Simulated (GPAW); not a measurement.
# BaTe (Fm-3m) in GPAW: settings compared

One crystal, BaTe, is run at these levels: PBEsol, r2SCAN, TB-mBJ; tasks: band structure, equation of state, single point.

Everything below comes from runs of GPAW 26.7.0. Logs are shortened: lines on timing, memory, paths and dates and some standing lists are left out, and cuts for length are marked. The log counts tension as positive stress, the text compression.

## (1) The structure

The structure is cubic, space group Fm-3m (No. 225). The conventional cell has a = 6.820 Å, b = 6.820 Å, c = 6.820 Å, α = 90.00°, β = 90.00°, γ = 90.00°. Ba (site symmetry m-3m) is surrounded by 6 Te at 3.41 Å. Te (site symmetry m-3m) has 6 Ba at 3.41 Å as nearest neighbours.

## (2) Band structure, PBEsol

The input, run.py:

```python
from ase import Atoms
from ase.dft.bandgap import bandgap
from ase.io import write
from ase.units import GPa
from gpaw import GPAW, PW, setup_paths

setup_paths.insert(0, '.')

atoms = Atoms(['Ba', 'Te'],
              cell=[[0.0, 3.41, 3.41],
                    [3.41, 0.0, 3.41],
                    [3.41, 3.41, 0.0]],
              scaled_positions=[[0.0, 0.0, 0.0],
                                [0.5, 0.5, 0.5]],
              pbc=True)

calc = GPAW(mode=PW(600),
            xc='PBEsol',
            kpts={'size': (7, 7, 7), 'gamma': True},
            occupations={'name': 'fermi-dirac', 'width': 0.05},
            nbands=16,
            convergence={'density': 1e-05, 'energy': 1e-05},
            maxiter=150,
            txt='gpaw.txt')
atoms.calc = calc
energy = atoms.get_potential_energy()
forces = atoms.get_forces()
stress = atoms.get_stress()
calc.write('gs.gpw')
write('result.traj', atoms)
print(f'Energy: {energy:.6f} eV')
print('Forces (eV/A):')
print(forces.round(4))
print('Stress (GPa):', (stress / GPa).round(3))
print('Fermi level:', round(calc.get_fermi_level(), 4), 'eV')
print(f'Gap: {bandgap(calc)[0]:.4f} eV, direct: {bandgap(calc, direct=True)[0]:.4f} eV')

path = atoms.cell.bandpath('GXWKGLUWLK,UX', npoints=80, eps=1e-4)
bs_calc = calc.fixed_density(kpts=path, symmetry='off', nbands=30,
                             convergence={'bands': 'CBM+6.0', 'eigenstates': 1e-6}, txt='bands.txt')
bs = bs_calc.band_structure()
bs.write('bs.json')
print(f'Gap on the path: {bandgap(bs_calc)[0]:.4f} eV')
```

Potentials or basis: PAW data sets generated in the run's folder for this functional, pw.

The run is started by

```sh
gpaw-setup -f PBEsol Ba Te
OMP_NUM_THREADS=1 python run.py
```

gpaw.txt:

```text
__  _  _
 | _ |_)|_||  |
 |__||  | ||/\| - 26.7.0

Input parameters:
  mode=PW(ecut=600.0),
  convergence={'density': 1e-05, 'energy': 1e-05},
  kpts=MonkhorstPack(size=(7, 7, 7), gamma=True),
  maxiter=150,
  nbands=16,
  occupations=Occupations(name='fermi-dirac', width=0.05),
  xc=XC(name='PBEsol')

Diagonalizing LCAO Hamiltonian
Converting LCAO to pw mode

                  Te

       Ba

Atoms  # Å, Bohr magnetons
|   | symbol |        x |        y |        z |    initial magnetic moments |
|---|--------|----------|----------|----------|-----------------------------|
| 0 |     Ba | 0.000000 | 0.000000 | 0.000000 | ( 0.0000,  0.0000,  0.0000) |
| 1 |     Te | 3.410000 | 3.410000 | 3.410000 | ( 0.0000,  0.0000,  0.0000) |

Unit cell  # Å
| periodic |        x |        y |        z |  lengths |    angles |
|----------|----------|----------|----------|----------|-----------|
|      yes | 0.000000 | 3.410000 | 3.410000 | 4.822468 | 60.000000 |
|      yes | 3.410000 | 0.000000 | 3.410000 | 4.822468 | 60.000000 |
|      yes | 3.410000 | 3.410000 | 0.000000 | 4.822468 | 60.000000 |

Number of symmetries: 48
Symmetry operations  # r_c * U_cc + t_c -> r_c
|    | kind |            matrix            |
|----|------|------------------------------|
|  0 |  σ   |  1, 0, 0,  1, 0,-1,  1,-1, 0 |
|  1 |  C2  |  1, 0, 0,  1,-1, 0,  1, 0,-1 |
|  2 |  E   |  1, 0, 0,  0, 1, 0,  0, 0, 1 |
|  3 |  σ   |  1, 0, 0,  0, 0, 1,  0, 1, 0 |
|  4 |  C4  |  1, 0,-1,  1, 0, 0,  1,-1, 0 |
|  5 |  S6  |  1, 0,-1,  1,-1, 0,  1, 0, 0 |
|  6 |  σ   |  1, 0,-1,  0, 1,-1,  0, 0,-1 |
|  7 |  C3  |  1, 0,-1,  0, 0,-1,  0, 1,-1 |
|  8 |  S6  |  1,-1, 0,  1, 0, 0,  1, 0,-1 |
|  9 |  C4  |  1,-1, 0,  1, 0,-1,  1, 0, 0 |
| 10 |  C3  |  1,-1, 0,  0,-1, 1,  0,-1, 0 |
| 11 |  σ   |  1,-1, 0,  0,-1, 0,  0,-1, 1 |
| 12 |  σ   |  0, 1, 0,  1, 0, 0,  0, 0, 1 |
| 13 |  C4  |  0, 1, 0,  0, 1,-1, -1, 1, 0 |
| 14 |  C3  |  0, 1, 0,  0, 0, 1,  1, 0, 0 |
| 15 |  S6  |  0, 1, 0, -1, 1, 0,  0, 1,-1 |
| 16 |  C2  |  0, 1,-1,  1, 0,-1,  0, 0,-1 |
| 17 |  σ   |  0, 1,-1,  0, 1, 0, -1, 1, 0 |
| 18 |  S4  |  0, 1,-1,  0, 0,-1,  1, 0,-1 |
| 19 |  C4  |  0, 1,-1, -1, 1, 0,  0, 1, 0 |
| 20 |  C3  |  0, 0, 1,  1, 0, 0,  0, 1, 0 |
| 21 |  σ   |  0, 0, 1,  0, 1, 0,  1, 0, 0 |
| 22 |  S6  |  0, 0, 1,  0,-1, 1, -1, 0, 1 |
| 23 |  C4  |  0, 0, 1, -1, 0, 1,  0,-1, 1 |
| 24 |  S4  |  0, 0,-1,  1, 0,-1,  0, 1,-1 |
| 25 |  C3  |  0, 0,-1,  0, 1,-1,  1, 0,-1 |
| 26 |  C2  |  0, 0,-1,  0,-1, 0, -1, 0, 0 |
| 27 |  S6  |  0, 0,-1, -1, 0, 0,  0,-1, 0 |
| 28 |  S4  |  0,-1, 1,  1,-1, 0,  0,-1, 0 |
| 29 |  C4  |  0,-1, 1,  0, 0, 1, -1, 0, 1 |
| 30 |  C2  |  0,-1, 1,  0,-1, 0,  1,-1, 0 |
| 31 |  σ   |  0,-1, 1, -1, 0, 1,  0, 0, 1 |
| 32 |  C3  |  0,-1, 0,  1,-1, 0,  0,-1, 1 |
| 33 |  S6  |  0,-1, 0,  0, 0,-1, -1, 0, 0 |
| 34 |  S4  |  0,-1, 0,  0,-1, 1,  1,-1, 0 |
| 35 |  C2  |  0,-1, 0, -1, 0, 0,  0, 0,-1 |
| 36 |  C2  | -1, 1, 0,  0, 1, 0,  0, 1,-1 |
| 37 |  S6  | -1, 1, 0,  0, 1,-1,  0, 1, 0 |
| 38 |  S4  | -1, 1, 0, -1, 0, 1, -1, 0, 0 |
| 39 |  C3  | -1, 1, 0, -1, 0, 0, -1, 0, 1 |
| 40 |  S6  | -1, 0, 1,  0, 0, 1,  0,-1, 1 |
| 41 |  C2  | -1, 0, 1,  0,-1, 1,  0, 0, 1 |
| 42 |  C3  | -1, 0, 1, -1, 1, 0, -1, 0, 0 |
| 43 |  S4  | -1, 0, 1, -1, 0, 0, -1, 1, 0 |
| 44 |  C2  | -1, 0, 0,  0, 0,-1,  0,-1, 0 |
| 45 |  i   | -1, 0, 0,  0,-1, 0,  0, 0,-1 |
| 46 |  σ   | -1, 0, 0, -1, 1, 0, -1, 0, 1 |
| 47 |  C2  | -1, 0, 0, -1, 0, 1, -1, 1, 0 |

BZ-sampling:
  Number of BZ points: 343
  Number of IBZ points: 20

  Monkhorst-Pack size: [7, 7, 7]
  Monkhorst-Pack shift: [0, 0, 0]

K-points  # in reciprocal-cell coordinates
|     |                                coordinates |     weight |
|-----|--------------------------------------------|------------|
|   0 | (  0.00000000,   0.00000000,   0.00000000) | 0.00291545 |
|   1 | (  0.14285714,   0.14285714,   0.00000000) | 0.01749271 |
|   2 | (  0.14285714,   0.14285714,   0.14285714) | 0.02332362 |
|   3 | (  0.28571429,   0.14285714,   0.14285714) | 0.03498542 |
|   4 | (  0.28571429,   0.28571429,   0.00000000) | 0.01749271 |
|   5 | (  0.28571429,   0.28571429,   0.14285714) | 0.06997085 |
|   6 | (  0.28571429,   0.28571429,   0.28571429) | 0.02332362 |
|   7 | (  0.42857143,  -0.28571429,  -0.28571429) | 0.03498542 |
|   8 | (  0.42857143,   0.28571429,  -0.42857143) | 0.13994169 |
|   9 | (  0.42857143,   0.28571429,  -0.28571429) | 0.06997085 |
| ... |                                            |            |
|  19 | (  0.42857143,   0.42857143,   0.42857143) | 0.02332362 |

Plane wave coefficients: 2685
Cutoff: 600.0 eV

Spin-components: 1 (collinear spins)
Bands:           16
Projectors:      11
Spin-degeneracy: 2
Datatype:        complex128

Parallelization:
  kpt:    1
  domain: 1
  band:   1

Density:
  Valence electrons: 16.0
  Components: 1
  Grid points: [28 28 28]
  Charge: 0.0  # |e|

Potential:
  Grid points: [28 28 28]

species:
  Ba:
    name:    Barium
    Z:       56.0
    valence: 10
    core:    46
    charge:  0.0  # [|e|]
    compensation charges:
      type: gauss
      rc: 0.37  # [Å]
      lmax: 2
    cutoffs:
      filter: 2.06  # [Å]
      core: 2.33  # [Å]
    projectors
    | kind |    occ | energy [eV] | rcut [Å] |
    |------|--------|-------------|----------|
    |   5s |  2.000 |     -33.673 |    1.164 |
    |   6s |  2.000 |      -3.245 |    1.164 |
    |   5p |  6.000 |     -18.749 |    1.164 |
    |    p |        |       0.000 |    1.164 |
    |    d |        |       0.000 |    1.164 |
    |    d |        |      27.211 |    1.164 |

    Using partial waves for Ba as LCAO basis

  Te:
    name:    Tellurium
    Z:       52.0
    valence: 6
    core:    46
    charge:  0.0  # [|e|]
    compensation charges:
      type: gauss
      rc: 0.36  # [Å]
      lmax: 2
    cutoffs:
      filter: 2.09  # [Å]
      core: 3.17  # [Å]
    projectors
    | kind |    occ | energy [eV] | rcut [Å] |
    |------|--------|-------------|----------|
    |   5s |  2.000 |     -15.132 |    1.180 |
    |   5p |  4.000 |      -5.970 |    1.196 |
    |    s |        |      12.080 |    1.180 |
    |    p |        |      21.241 |    1.196 |
    |    d |        |       0.000 |    1.238 |

    Using partial waves for Te as LCAO basis

Reference energy: -405902.636605  # eV

eigensolver:
  PPCG
  Converge bands: occupied
  niter=2

density mixing:
  MSR1-Mixer
  Pratt-step length: 0.05
  Maximum mixing coefficient: 0.75
  Old densities: 10
  SVD Regularization: 0.005
  Good broyden scale: 1.0
  Trust region scale: 1.0
  Backstep threshold: 4.0
  History deletion threshold: 6.0
  Fourier metric: weight=20.0, sigma=0.015

occupation numbers:
  Fermi-Dirac:
    width: 0.0500  # eV

poisson solver:
  ecut: 4800.0  # eV

xc functional:
  name: PBEsol with 2 nearest neighbor stencil

convergence criteria:
[... 6 lines left out ...]
|iter     | |      energy | eigst |  dens |
|---------|-|-------------|-------|-------|
|iter:   1| |   -9.292099 | -0.16 |       |
|iter:   2| |   -9.297030 | -1.97 | -1.17 |
|iter:   3| |   -9.203234 | -2.50 | -1.21 |
|iter:   4| |   -9.198582 | -3.31 | -1.65 |
|iter:   5| |   -9.198959 | -4.76 | -2.21 |
|iter:   6| |   -9.199053 | -5.37 | -2.75 |
|iter:   7| |   -9.199054c| -7.14 | -3.80 |
|iter:   8| |   -9.199055c| -7.77c| -4.22 |
|iter:   9| |   -9.199055c| -8.43c| -5.19c|

Converged in 9 steps
Energy contributions relative to reference atoms: (reference = -405902.636605)

Energy contributions:
  Kinetic:          18.378055
  Coulomb:         -16.226309
  Zero:              0.129613
  External:          0.000000
  Xc:              -11.480413
  Entropy:          -0.000000
  Spinorbit:         0.000000
  ----------------------------
  Free energy:      -9.199055
  Extrapolated:     -9.199055

dipole moment: (-41.211270, -41.211270, -41.211270)  # |e|*Ang

Fermi level: 5.867
Eigenvalues  # (at kpt = [0.000, 0.000, 0.000])
| band index |      eig [eV] | occ [0-2] |
|------------|---------------|-----------|
|          0 |       -21.525 |     2.000 |
|          1 |        -6.714 |     2.000 |
|          2 |        -6.714 |     2.000 |
|          3 |        -6.714 |     2.000 |
|          4 |        -4.506 |     2.000 |
|          5 |         5.222 |     2.000 |
[... 8 lines left out ...]
|         14 |        12.006 |     0.000 |
|         15 |        18.526 |     0.000 |

Gap: 1.319 eV
Transition (v -> c):
  (s=0, k=0, n=7, [0.00, 0.00, 0.00]) -> (s=0, k=16, n=8, [0.43, 0.43, 0.00])
Direct/indirect transitions are different
Direct gap: 1.699 eV
Transition at: (s=0, k=16, n=7, [0.43, 0.43, 0.00])

Forces  # eV/Ang
|        x |        y |        z |
|----------|----------|----------|
|  0.00000 |  0.00000 |  0.00000 |  # Ba   0
| -0.00000 | -0.00000 | -0.00000 |  # Te   1

Stress tensor  # eV/Ang^3
|         x |         y |         z |
|-----------|-----------|-----------|
| -0.013416 | -0.000000 |  0.000000 |
| -0.000000 | -0.013416 |  0.000000 |
|  0.000000 |  0.000000 | -0.013416 |

# Writing to gs.gpw (mode='')
```

Run time: 67 s. Hardware: 1 thread of Arm Neoverse V2, shared host; peak memory 0.34 GiB.

Results:

- Free energy: -9.1991 eV
- Pressure: 2.1 GPa
- Band gap on the k mesh: 1.32 eV, indirect (least direct gap 1.70 eV)
- Band gap along the path: 1.27 eV, indirect (least direct gap 1.64 eV)

Levels at the corners of the path, in eV from the valence-band top:
```csv
point,band 6,band 7,band 8,band 9,band 10,band 11
Γ,0.00,0.00,0.00,2.83,2.83,2.83
X,-1.15,-0.38,-0.38,1.27,4.57,4.92
W,-1.44,-0.99,-0.99,3.48,3.48,5.03
K,-1.39,-1.10,-0.85,2.44,5.14,5.33
Γ,0.00,0.00,0.00,2.83,2.83,2.83
L,-2.48,-1.29,-1.29,4.19,4.91,5.03
U,-1.39,-1.10,-0.85,2.44,5.14,5.33
W,-1.44,-0.99,-0.99,3.48,3.48,5.03
L,-2.48,-1.29,-1.29,4.19,4.91,5.03
K,-1.39,-1.10,-0.85,2.44,5.14,5.33
U,-1.39,-1.10,-0.85,2.44,5.14,5.33
X,-1.15,-0.38,-0.38,1.27,4.57,4.92
```

Caveat: spin-orbit coupling is left out, which moves the levels of the heavy elements.

## (3) Equation of state, PBEsol

The input, run.py:

```python
from ase import Atoms
from ase.eos import EquationOfState
from ase.io import Trajectory
from ase.units import GPa
from gpaw import GPAW, PW, setup_paths

setup_paths.insert(0, '.')

atoms = Atoms(['Ba', 'Te'],
              cell=[[0.0, 3.41, 3.41],
                    [3.41, 0.0, 3.41],
                    [3.41, 3.41, 0.0]],
              scaled_positions=[[0.0, 0.0, 0.0],
                                [0.5, 0.5, 0.5]],
              pbc=True)

traj = Trajectory('eos.traj', 'w')
volumes, energies = [], []
for x in [0.94, 0.96, 0.98, 1.0, 1.02, 1.04, 1.06]:
    a = atoms.copy()
    a.set_cell(atoms.cell * x**(1 / 3), scale_atoms=True)
    calc = GPAW(mode=PW(600),
                xc='PBEsol',
                kpts={'size': (7, 7, 7), 'gamma': True},
                occupations={'name': 'fermi-dirac', 'width': 0.05},
                nbands=16,
                convergence={'density': 1e-05, 'energy': 1e-05},
                maxiter=150,
                txt=f'eos-{x:.2f}.txt')
    a.calc = calc
    energies.append(a.get_potential_energy(force_consistent=True))
    volumes.append(a.get_volume())
    p = -a.get_stress()[:3].mean() / GPa
    calc.write(f'eos-{x:.2f}.gpw')
    traj.write(a)
    print(f'{x:.2f} {volumes[-1]:10.4f} A^3 {energies[-1]:14.6f} eV {p:9.3f} GPa', flush=True)

v0, e0, B = EquationOfState(volumes, energies, eos='birchmurnaghan').fit()
print(f'V0 = {v0:.4f} A^3, E0 = {e0:.6f} eV, B0 = {B / GPa:.2f} GPa')
```

Potentials or basis: PAW data sets generated in the run's folder for this functional, pw.

The run is started by

```sh
gpaw-setup -f PBEsol Ba Te
OMP_NUM_THREADS=1 python run.py
```

Wall time 94 s (1 thread of Arm Neoverse V2, shared host); peak memory 0.24 GiB.

The run converged. Its results:

| Quantity | Value |
| --- | --- |
| Equilibrium volume | 42.08 Å³/atom (rough: see the caveat) |
| Bulk modulus | 32 GPa (rough) |

Energy against volume, from the lowest point:
| volume (Å³/atom) | energy (meV/atom) |
| --- | --- |
| 37.273 | 67.83 |
| 38.066 | 45.53 |
| 38.859 | 28.26 |
| 39.652 | 15.48 |
| 40.445 | 6.77 |
| 41.238 | 1.73 |
| 42.031 | 0.00 |

Caveat: the minimum lies near or beyond the end of the volumes run. Spin-orbit coupling is left out, which matters for the levels of Ba, Te.

## (4) Equation of state, r2SCAN

run.py, as its differences from that of step 3:

```diff
@@ -4,5 +4,3 @@
 from ase.units import GPa
-from gpaw import GPAW, PW, setup_paths
-
-setup_paths.insert(0, '.')
+from gpaw import GPAW, PW
 
@@ -22,3 +20,3 @@
     calc = GPAW(mode=PW(600),
-                xc='PBEsol',
+                xc='MGGA_X_R2SCAN+MGGA_C_R2SCAN',
                 kpts={'size': (7, 7, 7), 'gamma': True},
```

Potentials or basis: GPAW PAW data sets (gpaw-data 1.2.1), pw.

The run is started by

```sh
OMP_NUM_THREADS=1 python run.py
```

Run time: 5.4 min. Hardware: 1 thread of Arm Neoverse V2, shared host; peak memory 1.1 GiB.

It converged, with:

```yaml
Equilibrium_volume: "44.32 Å³/atom (rough: see the caveat)"
Bulk_modulus: 31 GPa (rough)
```

Energy against volume, from the lowest point:
```tsv
volume (Å³/atom)	energy (meV/atom)
37.273	132.80
38.066	97.80
38.859	68.64
39.652	44.74
40.445	25.63
41.238	10.85
42.031	0.00
```

Caveat: the minimum lies near or beyond the end of the volumes run; the PAW data sets were made with another functional, which shifts forces and pressure a little.

(Continued in part 2 of 2.)
